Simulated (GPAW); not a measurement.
# AlPt (Pm-3m) in GPAW: a series of runs, part 2 of 2

GPAW 26.7.0. Earlier steps stand in the parts before.

## 3. Phonons, PBEsol

run.py

```python
import json
import numpy as np
from ase import Atoms
from ase.constraints import FixSymmetry
from ase.filters import FrechetCellFilter
from ase.io import read, write
from ase.optimize import BFGS
from phonopy import Phonopy
from phonopy.structure.atoms import PhonopyAtoms
from gpaw import GPAW, PW, setup_paths

setup_paths.insert(0, '.')

atoms = read('AlPt.xyz')

calc = GPAW(mode=PW(600),
            xc='PBEsol',
            kpts={'size': (9, 9, 9), 'gamma': True},
            occupations={'name': 'fermi-dirac', 'width': 0.05},
            nbands=20,
            convergence={'density': 1e-06, 'eigenstates': 1e-09},
            maxiter=150,
            txt='gpaw.txt')
atoms.calc = calc
atoms.set_constraint(FixSymmetry(atoms))
BFGS(FrechetCellFilter(atoms), trajectory='relax.traj', logfile='-').run(fmax=0.005, steps=40)
atoms.set_constraint()
energy = atoms.get_potential_energy()
forces = atoms.get_forces()
stress = atoms.get_stress()
calc.write('gs.gpw')
write('result.traj', atoms)
print('Cell:', atoms.cell.cellpar().round(4))
print(atoms.get_scaled_positions().round(5))

def force_constants(scale):
    unit = PhonopyAtoms(symbols=atoms.get_chemical_symbols(), cell=atoms.cell[:] * scale**(1 / 3),
                        scaled_positions=atoms.get_scaled_positions())
    ph = Phonopy(unit, supercell_matrix=np.diag([1, 1, 1]), primitive_matrix=np.eye(3), symprec=1e-4)
    ph.generate_displacements(distance=0.01)
    forces = []
    for i, sc in enumerate(ph.supercells_with_displacements):
        a = Atoms(sc.symbols, cell=sc.cell, scaled_positions=sc.scaled_positions, pbc=True)
        c = GPAW(mode=PW(510),
                 xc='PBEsol',
                 kpts={'size': (9, 9, 9), 'gamma': True},
                 occupations={'name': 'fermi-dirac', 'width': 0.05},
                 nbands=20,
                 convergence={'density': 1e-06, 'eigenstates': 1e-09},
                 maxiter=150,
                 txt=f'disp-{scale:.3f}-{i:02d}.txt')
        a.calc = c
        f = a.get_forces()
        forces.append(f - f.mean(axis=0))
        print(f'displacement {i}: drift', f.mean(axis=0).round(5), flush=True)
    ph.forces = forces
    ph.produce_force_constants()
    ph.symmetrize_force_constants()
    return ph

qpoints = [[0.0, 0.0, 0.0]]
results = {}
for scale in [1.0]:
    ph = force_constants(scale)
    ph.run_qpoints(qpoints)
    nu = ph.qpoints.frequencies * 33.35641  # THz to cm^-1
    results[f'{scale:.3f}'] = nu.tolist()
    for qp, f in zip(qpoints, nu):
        print(scale, np.round(qp, 4), f.round(2))
json.dump(results, open('phonons.json', 'w'))
```

AlPt.xyz

```xyz
2
Lattice="3.0915460000 0.0000000000 0.0000000000 0.0000000000 3.0915460000 0.0000000000 0.0000000000 0.0000000000 3.0915460000" Properties=species:S:1:pos:R:3 pbc="T T T"
Pt     1.5457730000      1.5457730000      1.5457730000
Al     0.0000000000      0.0000000000      0.0000000000
```

Potentials or basis: PAW data sets generated in the run's folder for this functional, pw.

On the command line:

```console
$ gpaw-setup -f PBEsol Al Pt
$ OMP_NUM_THREADS=1 python run.py
```

gpaw.txt:

```text
__  _  _
 | _ |_)|_||  |
 |__||  | ||/\| - 26.7.0

Input parameters:
  mode=PW(ecut=600.0),
  convergence={'density': 1e-06, 'eigenstates': 1e-09},
  kpts=MonkhorstPack(size=(9, 9, 9), gamma=True),
  maxiter=150,
  nbands=20,
  occupations=Occupations(name='fermi-dirac', width=0.05),
  xc=XC(name='PBEsol')

Diagonalizing LCAO Hamiltonian
Converting LCAO to pw mode
   .-------.
  /|       |
 * |       |
 | |  Pt   |
 | .-------.
 |/       /
 Al------*

Atoms  # Å, Bohr magnetons
|   | symbol |         x |         y |         z |    initial magnetic moments |
|---|--------|-----------|-----------|-----------|-----------------------------|
| 0 |     Pt |  1.545773 |  1.545773 |  1.545773 | ( 0.0000,  0.0000,  0.0000) |
| 1 |     Al | -0.000000 | -0.000000 | -0.000000 | ( 0.0000,  0.0000,  0.0000) |

Unit cell  # Å
| periodic |        x |        y |        z |  lengths |    angles |
|----------|----------|----------|----------|----------|-----------|
|      yes | 3.091546 | 0.000000 | 0.000000 | 3.091546 | 90.000000 |
|      yes | 0.000000 | 3.091546 | 0.000000 | 3.091546 | 90.000000 |
|      yes | 0.000000 | 0.000000 | 3.091546 | 3.091546 | 90.000000 |

Number of symmetries: 48
Symmetry operations  # r_c * U_cc + t_c -> r_c
|    | kind |            matrix            |
|----|------|------------------------------|
|  0 |  E   |  1, 0, 0,  0, 1, 0,  0, 0, 1 |
|  1 |  σ   |  1, 0, 0,  0, 1, 0,  0, 0,-1 |
|  2 |  σ   |  1, 0, 0,  0, 0, 1,  0, 1, 0 |
|  3 |  C4  |  1, 0, 0,  0, 0, 1,  0,-1, 0 |
|  4 |  C4  |  1, 0, 0,  0, 0,-1,  0, 1, 0 |
|  5 |  σ   |  1, 0, 0,  0, 0,-1,  0,-1, 0 |
|  6 |  σ   |  1, 0, 0,  0,-1, 0,  0, 0, 1 |
|  7 |  C2  |  1, 0, 0,  0,-1, 0,  0, 0,-1 |
|  8 |  σ   |  0, 1, 0,  1, 0, 0,  0, 0, 1 |
|  9 |  C2  |  0, 1, 0,  1, 0, 0,  0, 0,-1 |
| 10 |  C3  |  0, 1, 0,  0, 0, 1,  1, 0, 0 |
| 11 |  S6  |  0, 1, 0,  0, 0, 1, -1, 0, 0 |
| 12 |  S6  |  0, 1, 0,  0, 0,-1,  1, 0, 0 |
| 13 |  C3  |  0, 1, 0,  0, 0,-1, -1, 0, 0 |
[... 217 lines left out ...]
|         15 |        28.724 |     0.000 |
|         16 |        28.724 |     0.000 |
|        ... |               |           |
|         19 |        29.816 |     0.000 |

No gap
No difference between direct/indirect transitions

Stress tensor  # eV/Ang^3
|         x |         y |        z |
|-----------|-----------|----------|
|  0.032476 | -0.000000 | 0.000000 |
| -0.000000 |  0.032476 | 0.000000 |
|  0.000000 |  0.000000 | 0.032476 |

Forces  # eV/Ang
|       x |       y |       z |
|---------|---------|---------|
| 0.00000 | 0.00000 | 0.00000 |  # Pt   0
| 0.00000 | 0.00000 | 0.00000 |  # Al   1

Interpolating wave functions to new cell
   .-------.
  /|       |
 * |       |
 | |  Pt   |
 | .-------.
 |/       /
 Al------*

Atoms  # Å, Bohr magnetons
|   | symbol |         x |         y |         z |    initial magnetic moments |
|---|--------|-----------|-----------|-----------|-----------------------------|
| 0 |     Pt |  1.540484 |  1.540484 |  1.540484 | ( 0.0000,  0.0000,  0.0000) |
| 1 |     Al | -0.000000 | -0.000000 | -0.000000 | ( 0.0000,  0.0000,  0.0000) |

Unit cell  # Å
| periodic |        x |        y |        z |  lengths |    angles |
|----------|----------|----------|----------|----------|-----------|
|      yes | 3.080969 | 0.000000 | 0.000000 | 3.080969 | 90.000000 |
|      yes | 0.000000 | 3.080969 | 0.000000 | 3.080969 | 90.000000 |
|      yes | 0.000000 | 0.000000 | 3.080969 | 3.080969 | 90.000000 |

Number of symmetries: 48
Symmetry operations  # r_c * U_cc + t_c -> r_c
|    | kind |            matrix            |
|----|------|------------------------------|
|  0 |  E   |  1, 0, 0,  0, 1, 0,  0, 0, 1 |
|  1 |  σ   |  1, 0, 0,  0, 1, 0,  0, 0,-1 |
|  2 |  σ   |  1, 0, 0,  0, 0, 1,  0, 1, 0 |
|  3 |  C4  |  1, 0, 0,  0, 0, 1,  0,-1, 0 |
|  4 |  C4  |  1, 0, 0,  0, 0,-1,  0, 1, 0 |
|  5 |  σ   |  1, 0, 0,  0, 0,-1,  0,-1, 0 |
|  6 |  σ   |  1, 0, 0,  0,-1, 0,  0, 0, 1 |
|  7 |  C2  |  1, 0, 0,  0,-1, 0,  0, 0,-1 |
|  8 |  σ   |  0, 1, 0,  1, 0, 0,  0, 0, 1 |
|  9 |  C2  |  0, 1, 0,  1, 0, 0,  0, 0,-1 |
| 10 |  C3  |  0, 1, 0,  0, 0, 1,  1, 0, 0 |
| 11 |  S6  |  0, 1, 0,  0, 0, 1, -1, 0, 0 |
| 12 |  S6  |  0, 1, 0,  0, 0,-1,  1, 0, 0 |
| 13 |  C3  |  0, 1, 0,  0, 0,-1, -1, 0, 0 |
[... 216 lines left out ...]
|         15 |        28.928 |     0.000 |
|         16 |        28.928 |     0.000 |
|        ... |               |           |
|         19 |        30.075 |     0.000 |

No gap
No difference between direct/indirect transitions

Stress tensor  # eV/Ang^3
|        x |        y |        z |
|----------|----------|----------|
| 0.020905 | 0.000000 | 0.000000 |
| 0.000000 | 0.020905 | 0.000000 |
| 0.000000 | 0.000000 | 0.020905 |

Forces  # eV/Ang
|       x |       y |       z |
|---------|---------|---------|
| 0.00000 | 0.00000 | 0.00000 |  # Pt   0
| 0.00000 | 0.00000 | 0.00000 |  # Al   1

Interpolating wave functions to new cell

            Pt

       Al

Atoms  # Å, Bohr magnetons
|   | symbol |         x |         y |         z |    initial magnetic moments |
|---|--------|-----------|-----------|-----------|-----------------------------|
| 0 |     Pt |  1.531243 |  1.531243 |  1.531243 | ( 0.0000,  0.0000,  0.0000) |
| 1 |     Al | -0.000000 | -0.000000 | -0.000000 | ( 0.0000,  0.0000,  0.0000) |

Unit cell  # Å
| periodic |        x |        y |         z |  lengths |    angles |
|----------|----------|----------|-----------|----------|-----------|
|      yes | 3.062486 | 0.000000 | -0.000000 | 3.062486 | 90.000000 |
|      yes | 0.000000 | 3.062486 |  0.000000 | 3.062486 | 90.000000 |
|      yes | 0.000000 | 0.000000 |  3.062486 | 3.062486 | 90.000000 |

Number of symmetries: 48
Symmetry operations  # r_c * U_cc + t_c -> r_c
|    | kind |            matrix            |
|----|------|------------------------------|
|  0 |  E   |  1, 0, 0,  0, 1, 0,  0, 0, 1 |
|  1 |  σ   |  1, 0, 0,  0, 1, 0,  0, 0,-1 |
|  2 |  σ   |  1, 0, 0,  0, 0, 1,  0, 1, 0 |
|  3 |  C4  |  1, 0, 0,  0, 0, 1,  0,-1, 0 |
|  4 |  C4  |  1, 0, 0,  0, 0,-1,  0, 1, 0 |
|  5 |  σ   |  1, 0, 0,  0, 0,-1,  0,-1, 0 |
|  6 |  σ   |  1, 0, 0,  0,-1, 0,  0, 0, 1 |
|  7 |  C2  |  1, 0, 0,  0,-1, 0,  0, 0,-1 |
|  8 |  σ   |  0, 1, 0,  1, 0, 0,  0, 0, 1 |
|  9 |  C2  |  0, 1, 0,  1, 0, 0,  0, 0,-1 |
| 10 |  C3  |  0, 1, 0,  0, 0, 1,  1, 0, 0 |
| 11 |  S6  |  0, 1, 0,  0, 0, 1, -1, 0, 0 |
| 12 |  S6  |  0, 1, 0,  0, 0,-1,  1, 0, 0 |
| 13 |  C3  |  0, 1, 0,  0, 0,-1, -1, 0, 0 |
[... 216 lines left out ...]
|         15 |        29.290 |     0.000 |
|         16 |        29.290 |     0.000 |
|        ... |               |           |
|         19 |        30.536 |     0.000 |

No gap
No difference between direct/indirect transitions

Stress tensor  # eV/Ang^3
|         x |         y |         z |
|-----------|-----------|-----------|
| -0.000851 |  0.000000 |  0.000000 |
|  0.000000 | -0.000851 |  0.000000 |
|  0.000000 |  0.000000 | -0.000851 |

Forces  # eV/Ang
|        x |       y |       z |
|----------|---------|---------|
| -0.00000 | 0.00000 | 0.00000 |  # Pt   0
| -0.00000 | 0.00000 | 0.00000 |  # Al   1

Interpolating wave functions to new cell

            Pt

       Al

Atoms  # Å, Bohr magnetons
|   | symbol |         x |         y |         z |    initial magnetic moments |
|---|--------|-----------|-----------|-----------|-----------------------------|
| 0 |     Pt |  1.531597 |  1.531597 |  1.531597 | ( 0.0000,  0.0000,  0.0000) |
| 1 |     Al | -0.000000 | -0.000000 | -0.000000 | ( 0.0000,  0.0000,  0.0000) |

Unit cell  # Å
| periodic |         x |         y |         z |  lengths |    angles |
|----------|-----------|-----------|-----------|----------|-----------|
|      yes |  3.063195 | -0.000000 | -0.000000 | 3.063195 | 90.000000 |
|      yes | -0.000000 |  3.063195 | -0.000000 | 3.063195 | 90.000000 |
|      yes |  0.000000 | -0.000000 |  3.063195 | 3.063195 | 90.000000 |

Number of symmetries: 48
Symmetry operations  # r_c * U_cc + t_c -> r_c
|    | kind |            matrix            |
|----|------|------------------------------|
|  0 |  E   |  1, 0, 0,  0, 1, 0,  0, 0, 1 |
|  1 |  σ   |  1, 0, 0,  0, 1, 0,  0, 0,-1 |
|  2 |  σ   |  1, 0, 0,  0, 0, 1,  0, 1, 0 |
|  3 |  C4  |  1, 0, 0,  0, 0, 1,  0,-1, 0 |
|  4 |  C4  |  1, 0, 0,  0, 0,-1,  0, 1, 0 |
|  5 |  σ   |  1, 0, 0,  0, 0,-1,  0,-1, 0 |
|  6 |  σ   |  1, 0, 0,  0,-1, 0,  0, 0, 1 |
|  7 |  C2  |  1, 0, 0,  0,-1, 0,  0, 0,-1 |
|  8 |  σ   |  0, 1, 0,  1, 0, 0,  0, 0, 1 |
|  9 |  C2  |  0, 1, 0,  1, 0, 0,  0, 0,-1 |
| 10 |  C3  |  0, 1, 0,  0, 0, 1,  1, 0, 0 |
| 11 |  S6  |  0, 1, 0,  0, 0, 1, -1, 0, 0 |
| 12 |  S6  |  0, 1, 0,  0, 0,-1,  1, 0, 0 |
| 13 |  C3  |  0, 1, 0,  0, 0,-1, -1, 0, 0 |
[... 214 lines left out ...]
|         15 |        29.276 |     0.000 |
|         16 |        29.276 |     0.000 |
|        ... |               |           |
|         19 |        30.518 |     0.000 |

No gap
No difference between direct/indirect transitions

Stress tensor  # eV/Ang^3
|         x |         y |        z |
|-----------|-----------|----------|
|  0.000020 | -0.000000 | 0.000000 |
| -0.000000 |  0.000020 | 0.000000 |
|  0.000000 |  0.000000 | 0.000020 |

Forces  # eV/Ang
|        x |        y |        z |
|----------|----------|----------|
| -0.00000 | -0.00000 | -0.00000 |  # Pt   0
|  0.00000 |  0.00000 |  0.00000 |  # Al   1

# Writing to gs.gpw (mode='')
```

Run time: 74 s. Hardware: 1 thread of Arm Neoverse V2, shared host; peak memory 0.25 GiB.

What came out:

| Item | Value |
| --- | --- |
| Free energy | -13.2180 eV |
| Relaxed volume | 14.37 Å³/atom |
| Relaxed cell | a = 3.063 Å, b = 3.063 Å, c = 3.063 Å, α = 90.00°, β = 90.00°, γ = 90.00° |
| Space group after relaxing (to 0.05 Å) | Pm-3m (No. 221) |
| Pressure after relaxing | 0.0 GPa |
| Band gap on the k mesh | none (metal or under the smearing width) |
| Highest phonon frequency at Γ | 225 cm⁻¹ |

Final structure:
```
Pt Al
1.0
     3.06319    0.00000    0.00000
     0.00000    3.06319    0.00000
     0.00000    0.00000    3.06319
Pt Al
1 1
Direct
  0.50000 0.50000 0.50000
  0.00000 0.00000 0.00000
```

Levels at points of the mesh, in eV from the Fermi level:
```
           k point  band 7  band 8  band 9  band 10  band 11  band 12
(0.00, 0.00, 0.00)   -2.66   -2.66   -2.66     3.97     3.97     3.97
```

Phonon frequencies in cm⁻¹ (negative: imaginary):
```csv
q point,frequencies
"(0.000, 0.000, 0.000)",0 0 0 225 225 225
```

Caveat: the cutoff is short for stress and forces, so pressures can be off by a GPa or more.
